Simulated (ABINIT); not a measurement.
# BaC2 (I4/mmm) in ABINIT: notebook, part 2 of 2

ABINIT 10.8.3 (patched build). The steps go on from the part before.

## Step 3: Positron lifetime, PBEsol

The input, run.abi:

```
# Datasets
ndtset 2

# Pseudopotentials
pp_dirpath "./"
pseudos "Ba.GGA_PBE-JTH.xml, C.GGA_PBE-JTH.xml"

# Structure
acell 3*1.0
rprim
    -4.1640511999     4.1640511999     6.8681963719
     4.1640511999    -4.1640511999     6.8681963719
     4.1640511999     4.1640511999    -6.8681963719
ntypat 2
znucl 56 6
natom 3
typat 1 2 2
xred
            0.0            0.0            0.0
   0.4129920000   0.4129920000            0.0
   0.5870080000   0.5870080000            0.0

# Plane-wave basis
ecut 380.959407 eV
pawecutdg 28.0
pawovlp -1

# Exchange and correlation
ixc -116133

# SCF cycle
nstep 80

# Output
iomode 3
prteig 0
prtebands 0
prtwf 0

# Dataset 1: electrons
kptopt1 1
ngkpt1 6 6 6
nshiftk1 1
shiftk1 0.0 0.0 0.0
nband1 13
occopt1 3
tsmear1 0.00183747
tolvrs1 1.0e-10
prtden1 1

# Dataset 2: positron in the electrons' density
positron2 1
ixcpositron2 11
getden2 1
kptopt2 0
nkpt2 1
kpt2 0.0 0.0 0.0
nband2 1
occopt2 2
occ2 1.0
posocc2 1.0
toldfe2 1.0e-7
nline2 10
nnsclo2 2
optforces2 0
optstress2 0
prtden2 0
```

Potentials or basis: JTH PAW PBE v2.0.

Run with:

```bash
> abinit run.abi > log 2>&1
```

run.abo:

```text
.Version 10.8.3 of ABINIT
 DATASET    1 : space group I4/m m m (#139); Bravais tI (body-center tetrag.)
================================================================================
 Values of the parameters that define the memory need for DATASET  1.
     intxc =       0    ionmov =       0      iscf =      17    lmnmax =      18
     lnmax =       6     mgfft =      32  mpssoang =       3    mqgrid =    3001
     natom =       3  nloc_mem =       2    nspden =       1   nspinor =       1
    nsppol =       1      nsym =      16    n1xccc =       1    ntypat =       2
    occopt =       3   xclevel =       2
       mpw =        1206          nfft =       32768          nkpt =          30
 PAW method is used; the additional fine FFT grid is defined by:
   mgfftf=        45    nfftf =     91125
================================================================================
================================================================================

 DATASET    2 : space group I4/m m m (#139); Bravais tI (body-center tetrag.)
================================================================================
 Values of the parameters that define the memory need for DATASET  2.
     intxc =       0    ionmov =       0      iscf =      17    lmnmax =      18
     lnmax =       6     mgfft =      32  mpssoang =       3    mqgrid =    3001
     natom =       3  nloc_mem =       2    nspden =       1   nspinor =       1
    nsppol =       1      nsym =      16    n1xccc =       1    ntypat =       2
    occopt =       2   xclevel =       2
       mpw =         588          nfft =       32768          nkpt =           1
 PAW method is used; the additional fine FFT grid is defined by:
   mgfftf=        45    nfftf =     91125
[... 456 lines left out ...]
electron_positron_dc:  4.51459157861682E-02
positronic          : -3.00857121149043E-01
electronic          : -3.72731910762127E+01
electron_positron_interaction: -4.51459334153910E-02
total_energy_dc     : -3.76191941307771E+01
total_energy_dc_eV  : -1.02367042175512E+03
...

== END DATASET(S) ==============================================================
================================================================================

 -outvars: echo values of variables after computation  --------
            acell      1.0000000000E+00  1.0000000000E+00  1.0000000000E+00 Bohr
           etotal1    -3.7273191076E+01
           etotal2    -3.7619194131E+01
            fcart1     2.8476221640E-21 -1.4171266750E-19 -0.0000000000E+00
                       2.4722906092E-19 -1.1417166324E-19 -1.3202200265E-03
                      -2.5007668308E-19  2.5588433075E-19  1.3202200265E-03
            fcart2     9.9999999999E+99  9.9999999999E+99  9.9999999999E+99
                       9.9999999999E+99  9.9999999999E+99  9.9999999999E+99
                       9.9999999999E+99  9.9999999999E+99  9.9999999999E+99
            rprim     -4.1640511999E+00  4.1640511999E+00  6.8681963719E+00
                       4.1640511999E+00 -4.1640511999E+00  6.8681963719E+00
                       4.1640511999E+00  4.1640511999E+00 -6.8681963719E+00
           strten1     7.8496013919E-05  7.8496013919E-05  8.0238747985E-05
                       0.0000000000E+00  0.0000000000E+00  0.0000000000E+00
           strten2     9.9999999999E+99  9.9999999999E+99  9.9999999999E+99
                       9.9999999999E+99  9.9999999999E+99  9.9999999999E+99
           xangst      0.0000000000E+00  0.0000000000E+00  0.0000000000E+00
                       3.0225425504E-17  1.0586949664E-17  3.0020330641E+00
                       1.4632421690E-16 -8.8315367521E-17  4.2669529310E+00
             xred      0.0000000000E+00  0.0000000000E+00  0.0000000000E+00
                       4.1299200000E-01  4.1299200000E-01  9.2607184580E-18
                       5.8700800000E-01  5.8700800000E-01  1.3162763009E-17
 Calculation completed.
```

It took 21 s on 1 thread of Arm Neoverse V1, shared host; peak memory 0.09 GiB.

What came out:

```
Free energy                                               : -1014.2552 eV
Largest force                                             : 0.068 eV/Å
Band gap on the k mesh                                    : 1.52 eV, indirect (least direct gap 2.22 eV)
Positron lifetime, core in the independent-particle model : 234 ps
Positron lifetime                                         : 233 ps
```

Forces on the atoms (eV/Å):
```
Ba   0.000  0.000  0.000
C    0.000  0.000 -0.068
C    0.000  0.000  0.068
```

Caveat: this set's barium file shifts pressures by 1.5 GPa and gaps by 0.1 eV against other sets; the PAW basis is incomplete for the positron; the atomic spheres overlap; the PAW data sets were made with another functional, which shifts forces and pressure a little; spin-orbit coupling is left out, which moves the levels of the heavy elements. A hybrid or GW would open this gap; PBEsol tends to underestimate it.
